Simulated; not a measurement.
Density of states of NaNiO$_{2}$ (C2/m, a = 5.438 Å, b = 2.920 Å, c = 5.667 Å, α = 90.00°, β = 111.03°, γ = 90.00°), in states per eV and primitive cell, averaged over bins of 0.3 eV. The calculation used DFT PBE+U, scalar-relativistic, plane waves, PAW.

Cutoff 420 eV; k points 16×16×8 on the computed 4-atom cell (Γ-centred); Gaussian smearing, width 0.10 eV; U_eff Ni 6.20 eV on the d shells (Löwdin-orthogonalised atomic orbitals); collinear spin from starting moments 0 1.37 -0.15 -0.15 μB.

The cell is relaxed at this level. The states (both spins) are summed by tetrahedra on a 24×24×12 mesh at the self-consistent density. Energies are bin centres; the table starts no lower than −8 eV and ends at 6 eV, or lower where the solved bands end.

It is a metal at this level.

| E − E_F (eV) | total | O 2p up | Ni 3d up | O 2p down | Ni 3d down | O 2s up | Na 3s up |
| --- | --- | --- | --- | --- | --- | --- | --- |
| -6.80 | 1.23 | 0.25 | 0.94 | 0.00 | 0.00 | 0.01 | 0.01 |
| -6.50 | 2.36 | 0.44 | 1.74 | 0.05 | 0.06 | 0.02 | 0.01 |
| -6.20 | 2.71 | 0.42 | 1.41 | 0.32 | 0.43 | 0.01 | 0.01 |
| -5.90 | 3.71 | 0.46 | 1.76 | 0.52 | 0.83 | 0.02 | 0.01 |
| -5.60 | 2.72 | 0.36 | 1.41 | 0.32 | 0.57 | 0.02 | 0.01 |
| -5.30 | 4.57 | 0.48 | 2.66 | 0.45 | 0.85 | 0.03 | 0.01 |
| -5.00 | 4.61 | 0.34 | 2.61 | 0.46 | 1.10 | 0.03 | 0.01 |
| -4.70 | 3.05 | 0.15 | 0.73 | 0.55 | 1.50 | 0.03 | 0.00 |
| -4.40 | 1.59 | 0.01 | 0.05 | 0.35 | 1.13 | 0.00 | 0.00 |
| -4.10 | 0.66 | 0.06 | 0.01 | 0.29 | 0.28 | 0.00 | 0.00 |
| -3.80 | 1.81 | 0.43 | 0.13 | 0.65 | 0.46 | 0.01 | 0.00 |
| -3.50 | 3.54 | 1.00 | 0.42 | 1.19 | 0.61 | 0.04 | 0.01 |
| -3.20 | 3.89 | 0.86 | 0.32 | 1.50 | 0.92 | 0.03 | 0.01 |
| -2.90 | 2.47 | 0.74 | 0.23 | 0.88 | 0.42 | 0.02 | 0.01 |
| -2.60 | 3.12 | 0.88 | 0.19 | 1.27 | 0.61 | 0.01 | 0.02 |
| -2.30 | 2.61 | 0.98 | 0.19 | 0.97 | 0.35 | 0.01 | 0.02 |
| -2.00 | 4.90 | 1.40 | 0.18 | 2.59 | 0.54 | 0.01 | 0.04 |
| -1.70 | 4.12 | 1.55 | 0.12 | 1.93 | 0.37 | 0.01 | 0.03 |
| -1.40 | 3.10 | 1.12 | 0.08 | 1.56 | 0.28 | 0.01 | 0.01 |
| -1.10 | 2.17 | 1.06 | 0.06 | 0.87 | 0.13 | 0.00 | 0.01 |
| -0.80 | 1.99 | 1.18 | 0.11 | 0.59 | 0.05 | 0.01 | 0.02 |
| -0.50 | 1.90 | 1.62 | 0.22 | 0.00 | 0.00 | 0.01 | 0.01 |
| -0.20 | 0.47 | 0.41 | 0.06 | 0.00 | 0.00 | 0.00 | 0.00 |
| 0.10 | 0.58 | 0.42 | 0.13 | 0.00 | 0.00 | 0.01 | 0.01 |
| 0.40 | 1.84 | 1.36 | 0.42 | 0.00 | 0.00 | 0.03 | 0.01 |
| 0.70 | 0.49 | 0.36 | 0.11 | 0.00 | 0.00 | 0.00 | 0.00 |
| 1.00 | 0.44 | 0.34 | 0.10 | 0.00 | 0.00 | 0.00 | 0.00 |
| 1.30 | 0.00 | 0.00 | 0.00 | 0.00 | 0.00 | 0.00 | 0.00 |
| 1.60 | 0.00 | 0.00 | 0.00 | 0.00 | 0.00 | 0.00 | 0.00 |
| 1.90 | 0.00 | 0.00 | 0.00 | 0.00 | 0.00 | 0.00 | 0.00 |
| 2.20 | 0.00 | 0.00 | 0.00 | 0.00 | 0.00 | 0.00 | 0.00 |
| 2.50 | 0.57 | 0.00 | 0.00 | 0.10 | 0.41 | 0.00 | 0.00 |
| 2.80 | 2.23 | 0.00 | 0.00 | 0.53 | 1.57 | 0.00 | 0.00 |
| 3.10 | 3.85 | 0.00 | 0.00 | 0.80 | 2.93 | 0.00 | 0.00 |
| 3.40 | 0.01 | 0.00 | 0.00 | 0.00 | 0.01 | 0.00 | 0.00 |
| 3.70 | 0.00 | 0.00 | 0.00 | 0.00 | 0.00 | 0.00 | 0.00 |
| 4.00 | 0.00 | 0.00 | 0.00 | 0.00 | 0.00 | 0.00 | 0.00 |
| 4.30 | 0.02 | 0.00 | 0.00 | 0.00 | 0.00 | 0.01 | 0.01 |
| 4.60 | 0.06 | 0.00 | 0.00 | 0.00 | 0.00 | 0.01 | 0.01 |
| 4.90 | 0.09 | 0.00 | 0.00 | 0.00 | 0.00 | 0.01 | 0.02 |
| 5.20 | 0.12 | 0.01 | 0.00 | 0.01 | 0.00 | 0.02 | 0.03 |
| 5.50 | 0.16 | 0.01 | 0.00 | 0.01 | 0.00 | 0.02 | 0.04 |
| 5.80 | 0.20 | 0.02 | 0.00 | 0.01 | 0.00 | 0.02 | 0.05 |

The columns after the total are the main Löwdin projections on the occupied valence shells of the potentials; 4 others are left out. The rest of the total lies in those, in shells that are empty in the free atom, which aren't projected, and between the atoms.

The state reached may not be the lowest one. The cell holds one magnetic atom, so it can only be ferromagnetic; an antiferromagnetic order may lie lower.

Only this magnetic start was tried.

Cost: 1 run of about 4.3 core-minutes, on Arm Neoverse V2 (shared hosts).